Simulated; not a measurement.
## PbI₂

Level of theory: DFT, PBE, scalar-relativistic, no spin polarisation; plane waves to 420 eV with PAW datasets, Γ-centred 8×8×2 mesh, 0.05 eV Gaussian smearing. The datasets are the program's generated set soft_2.

```
Pb I
1.0
     4.67385    0.00000    0.00000
    -2.33693    4.04768    0.00000
     0.00000    0.00000   15.71363
Pb I
2 4
Direct
  0.33333 0.66667 0.00000
  0.66667 0.33333 0.50000
  0.33333 0.66667 0.38166
  0.66667 0.33333 0.88166
  0.00000 0.00000 0.61833
  0.00000 0.00000 0.11833
```

The chain of runs began from a cell as deposited in COD, expanded in volume. The relaxation kept the space group but changed the cell's proportions, one axis by 6 % at equal volume, so the results may not describe the measured structure. The database's entry of this formula in the relaxed cell's space group, P6_3mc, has axes of 4.557 × 4.557 × 13.958 Å and 41.84 Å³/atom (1963), the relaxed one 4.674 × 4.674 × 15.714 Å and 49.55.

Cell and atoms are those of this level's equilibrium.

Elastic constants come from the stress of slightly strained cells with relaxed atoms, in GPa, Voigt order xx, yy, zz, yz, xz, xy in the Cartesian frame of the vectors above.

```
18.34  4.96  0.88  0.00  0.00  0.00
 4.96 18.34  0.88  0.00  0.00  0.00
 0.88  0.88  1.91  0.00  0.00  0.00
 0.00  0.00  0.00  0.36  0.00  0.00
 0.00  0.00  0.00  0.00  0.36  0.00
 0.00  0.00  0.00  0.00  0.00  6.69
```

Problem. Work out the Voigt, Reuss and Hill moduli.

Solution. Voigt: K = (C11 + C22 + C33 + 2(C12 + C13 + C23))/9 = 5.8 GPa, G = (C11 + C22 + C33 − C12 − C13 − C23 + 3(C44 + C55 + C66))/15 = 3.6 GPa. Reuss, from the compliances S = C⁻¹: K = 1.8 GPa, G = 0.8 GPa. Hill means: K = 3.8 GPa, G = 2.2 GPa.

Problem. And Young's modulus, Poisson's ratio, Pugh's ratio and the anisotropy?

Solution. E = 9KG/(3K + G) = 5.5 GPa, ν = (3K − 2G)/(6K + 2G) = 0.26, K/G = 1.74 (under the 1.75 that Pugh's rule, made for metals, takes as the line between brittle and ductile), universal anisotropy index 5G_V/G_R + K_V/K_R − 6 = 21.2. The eigenvalues of C are 0.4, 0.4, 1.8, 6.7, 13.4, 23 GPa, all positive.

Voigt's and Reuss's shear moduli differ by over a factor of two, so their mean gives no reliable sound velocity or Debye temperature.

It ran for 3.9 min on 4 threads of Intel(R) Xeon(R) Platinum 8488C (Sapphire Rapids), with other jobs on the host, peak memory 1.1 GiB.

For elements this heavy, spin–orbit coupling would shift levels and gaps; it isn't included here. The structure is layered, and this functional has no dispersion term, so the layers' spacing is poorly fixed, often too long, and so is what hangs on it.
